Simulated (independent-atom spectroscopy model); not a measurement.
# LiAlPHO₅: core-loss edges

Material: LiAlPHO₅, density 2.909 g/cm³ (from a DFT-relaxed cell). Calculated core-loss signals from Born partial cross sections, each subshell integrated from its own tabulated edge; fine structure, white lines and giant resonances are missing. The tabulated P 2p energy lies about 5 eV above that of elemental phosphorus, near the values of phosphates. Listed are K, p, d and f edges from 35 to 3200 eV; where a pair is split by more than 0.35 of the window only the lower edge is given, and overlap of windows is ignored.

Conditions: 100 keV beam, collection semi-angle 20 mrad, window 50 eV.

```
edge (eV)  assignment  relative intensity  cross section (b)
       55        Li K                67.5              85700
       72     Al L2,3               100.0             127000
      135      P L2,3                46.6              59200
      532         O K                 4.7               1200
     1559        Al K               0.059               74.7
     2146         P K               0.022               28.0
```

Q: How do the shares of the listed intensity compare with the atomic fractions?

A: Al: 45.7 % of the intensity, 11.1 % of the atoms; Li: 30.8 % of the intensity, 11.1 % of the atoms; P: 21.3 % of the intensity, 11.1 % of the atoms; O: 2.2 % of the intensity, 55.6 % of the atoms. Partial cross sections fall steeply with edge energy. No peak is listed for H (not excited, outside the range or under the cut).
